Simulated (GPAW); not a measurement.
Here is a GPAW 26.7.0 calculation.

Contents of run.py:

```python
from ase import Atoms
from ase.eos import EquationOfState
from ase.io import Trajectory
from ase.units import GPa
from gpaw import GPAW, PW

atoms = Atoms(['Ta'],
              cell=[[-1.65128, 1.65128, 1.65128],
                    [1.65128, -1.65128, 1.65128],
                    [1.65128, 1.65128, -1.65128]],
              scaled_positions=[[0.0, 0.0, 0.0]],
              pbc=True)

traj = Trajectory('eos.traj', 'w')
volumes, energies = [], []
for x in [0.94, 0.96, 0.98, 1.0, 1.02, 1.04, 1.06]:
    a = atoms.copy()
    a.set_cell(atoms.cell * x**(1 / 3), scale_atoms=True)
    calc = GPAW(mode=PW(600),
                xc='MGGA_X_R2SCAN+MGGA_C_R2SCAN',
                kpts={'size': (11, 11, 11), 'gamma': True},
                occupations={'name': 'fermi-dirac', 'width': 0.05},
                nbands=15,
                convergence={'density': 1e-05, 'energy': 1e-05},
                maxiter=150,
                txt=f'eos-{x:.2f}.txt')
    a.calc = calc
    energies.append(a.get_potential_energy(force_consistent=True))
    volumes.append(a.get_volume())
    p = -a.get_stress()[:3].mean() / GPa
    calc.write(f'eos-{x:.2f}.gpw')
    traj.write(a)
    print(f'{x:.2f} {volumes[-1]:10.4f} A^3 {energies[-1]:14.6f} eV {p:9.3f} GPa', flush=True)

v0, e0, B = EquationOfState(volumes, energies, eos='birchmurnaghan').fit()
print(f'V0 = {v0:.4f} A^3, E0 = {e0:.6f} eV, B0 = {B / GPa:.2f} GPa')
```

Potentials or basis: GPAW PAW data sets (gpaw-data 1.2.1), pw.

Command:

```bash
$ OMP_NUM_THREADS=1 python run.py
```

Problem. Estimate the bulk modulus.

Solution. 200 GPa (rough).

Problem. Predict the equilibrium volume.

Solution. 18.12 Å³/atom (rough: see the caveat).

Energy against volume, from the lowest point:
```tsv
volume (Å³/atom)	energy (meV/atom)
16.930	53.85
17.290	25.23
17.650	7.50
18.010	0.00
18.371	1.63
18.731	11.62
19.091	29.30
```

Caveat: the PAW data sets were made with another functional, which shifts forces and pressure a little. The run has no spin-orbit coupling, so splittings on Ta are missing.

Timing: a run of the r2SCAN equation of state behind this took 4.3 min on one thread of Arm Neoverse V1. The host was shared with other jobs.
